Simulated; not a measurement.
## Settings and field gradients in CaZnSi₂O₆

Cell: a measured structure from the Crystallography Open Database (COD), atoms as given.

Space group C2/c (No. 15); a = 9.7955, b = 8.9781, c = 5.2510 Å, β = 106.03°.

| site | Wyckoff | site symmetry | x | y | z |
| --- | --- | --- | --- | --- | --- |
| Ca | 4e | 2 | 0.5000 | 0.7991 | 0.7500 |
| Zn | 4e | 2 | 0.5000 | 0.4055 | 0.7500 |
| Si | 8f | 1 | 0.2865 | 0.0926 | 0.7295 |
| O9 | 8f | 1 | 0.1166 | 0.0888 | 0.6442 |
| O13 | 8f | 1 | 0.3603 | 0.2480 | 0.8220 |
| O17 | 8f | 1 | 0.3501 | 0.0188 | 0.4937 |

One atom of each set is listed; the run and its k-mesh use a cell of 20 atoms with edges of 6.64, 6.64, 5.25 Å.

Reference run. Computed with an electronic-structure code: DFT, PBE, plane waves and PAW, scalar-relativistic, 420 eV cutoff, Γ-centred 4×4×5 k-points, Fermi–Dirac smearing 0.02 eV.

It gives V_zz (10²¹ V/m²) O17 7.86 (η 0.22), Si -4.55 (η 0.50), Ca 4.02 (η 0.87), among others. Each of these runs changes the input as listed (caps on SCF iterations aside):

A. scf.occupations.width: 0.02 → not typed; scf.occupations.method: fermi_dirac → tetrahedron_uncorrected
B. basis.ecutrho_ratio: not typed → 1

(1) How does each run end, and how far do the gradients move?

Results:

(1) 

```json
{"run": "A", "O17 V_zz (η)": "7.86 (0.22)", "Si V_zz (η)": "-4.55 (0.50)", "Ca V_zz (η)": "4.02 (0.87)", "largest change of a gradient tensor, all atoms": "0.00", "note": "converged"}
{"run": "B", "O17 V_zz (η)": "7.10 (0.20)", "Si V_zz (η)": "-4.33 (0.55)", "Ca V_zz (η)": "4.37 (0.53)", "largest change of a gradient tensor, all atoms": "0.90", "note": "converged; cutoff below the recommended one"}
```

Run B moves them most, on O17 (V_zz from 7.86 to 7.10); against its own size the tensor moves most on Ca among sites above 0.3 (by 0.79, V_zz from 4.02 to 4.37). Run B holds a density cutoff far too low, so its numbers aren't properties of the crystal.

On the reference run: At this cell the PBE pressure is 7 GPa, so with PBE the cell would grow if it were relaxed. The largest force is 0.6 eV/Å, so the atoms aren't at the calculated equilibrium and relaxing them would move these values.

Timing: 3 timed runs behind this (inputs of 20 atoms) took 28 to 53 s of wall time each, on one thread of Intel Xeon Platinum 8488C (Sapphire Rapids). Launch command: `dft run input.yaml --threads 1 --pin off --max-ram 3072MiB --backend cpu --events-out ev --progress --plain --runs-dir out`. The hosts were shared, and the program was a development build.
